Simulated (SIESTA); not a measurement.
An input for SIESTA 5.4.2 (ThAs):

Contents of ThAs.fdf:

```
SystemName                      ThAs
SystemLabel                     ThAs
NumberOfSpecies                 2
NumberOfAtoms                   2
%block ChemicalSpeciesLabel
  1  90 Th
  2  33 As
%endblock ChemicalSpeciesLabel
%include structure.fdf

%block kgrid.MonkhorstPack
    6   0   0  0.0
    0   6   0  0.0
    0   0   6  0.0
%endblock kgrid.MonkhorstPack
XC.Functional                   LDA
XC.Authors                      PW92
PAO.BasisSize                   DZP
PAO.EnergyShift                 0.003 Ry
Mesh.Cutoff                     1200 Ry
PAO.BasisType                   filteret
FilterCutoff                    150 Ry
OccupationFunction              FD
ElectronicTemperature           0.05 eV
MaxSCFIterations                120
SCF.MustConverge                false
SCF.Mixer.Method                Pulay
SCF.Mixer.Weight                0.25
SCF.Mixer.History               8
SCF.DM.Tolerance                1.0e-05
SCF.H.Tolerance                 1.0e-04 eV
Diag.Algorithm                  QR
WriteForces                     true
Charge.Mulliken                 end
MD.TypeOfRun                    FC
FC.First                        1
FC.Last                         2
FC.Displacement                 0.04 Bohr
```

File structure.fdf:

```
LatticeConstant                 1.0 Ang
%block LatticeVectors
     0.0000000000     3.0099350000     3.0099350000
     3.0099350000     0.0000000000     3.0099350000
     3.0099350000     3.0099350000     0.0000000000
%endblock LatticeVectors
AtomicCoordinatesFormat         Fractional
%block AtomicCoordinatesAndAtomicSpecies
     0.0000000000     0.0000000000     0.0000000000  1  Th
     0.5000000000     0.5000000000     0.5000000000  2  As
%endblock AtomicCoordinatesAndAtomicSpecies
```

Potentials or basis: PseudoDojo 0.4 standard with unnamed-code NC actinides (PBE and LDA files), DZP (energy shift 0.003 Ry; two zetas on semicore shells).

Command:

```console
$ siesta ThAs.fdf > ThAs.out 2>&1
```

Does this run start?

The run stopped without a result. It printed:

ThAs.out:

```text
[... set-up lines left out ...]

atom: basis set generated from the ionic configuration used
atom: to generate the pseudopotential

FILTERET: Orbitals with angular momentum L= 0

FILTERET: Basis orbitals for state 6s

FILTERET: PAO cut-off radius determined from an
FILTERET: energy shift=  0.003000 Ry
PAO Filter: Cutoff used:   73.50 Ry
PAO Filter: diagnostic kin energy tol:    0.003000 Ry
PAO Filter: Nominal cutoff (before filtering):   21.81 Ry
Filter:    Number of eigenfunctions  of the
           filtering kernel (total, used)= 33  9

   izeta = 1
                 cutoff =  150.000000
                     rc =    4.048566
free(): invalid pointer

Program received signal SIGABRT: Process abort signal.

Backtrace for this error:
```

Run time: the LDA phonon run behind this lasted 0.16 s of wall time on one thread of Arm Neoverse V1. The host was shared, so the time is rough.
